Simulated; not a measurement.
# TiSi2: the effect of functional

Crystal: TiSi2.

```xyz
3
Lattice="-1.4428 1.6772 4.1261 1.4428 -1.6772 4.1261 1.4428 1.6772 -4.1261" Properties=species:S:1:pos:R:3 pbc="T T T"
Ti    0.0000    0.0000    0.0000
Si    0.0000    0.0000    5.5296
Si    0.0000    0.0000    2.7226
```

The cell comes from a database or a generator and needn't be the stable form of this composition.

The cell isn't the ideal one: volume scaled by 0.94.

Alike in all runs:

| Property | Result |
| --- | --- |
| Program | unnamed code |
| Task | single point |
| Potentials or basis | all-electron LAPW, scalar-relativistic |
| Basis error allowed | 0.002 eV/atom |
| k mesh | 12 × 12 × 12 |
| Occupations | fermi-dirac, width 0.05 eV |
| Spin | no spin polarisation |

Task: One run gave: pressure 5.8 GPa; largest force 0.02 eV/Å. Which functional did it use?
A. LDA
B. PBEsol
C. r2SCAN

Result: B.

```csv
functional,cutoff,pressure (GPa),largest force (eV/Å)
LDA,211 eV (chosen from the basis error),2.4,0.07
PBEsol,210 eV (chosen from the basis error),5.8,0.02
r2SCAN,211 eV (chosen from the basis error),7.3,0.10
```

Wall-clock times with 3 atoms in the input: LDA single point, 28 s; PBEsol single point, 28 s; r2SCAN single point, 32 s. They ran on 2 threads of Arm Neoverse V1. This isn't a like-for-like benchmark. The hosts were shared, so the times are rough. The program was a development build.
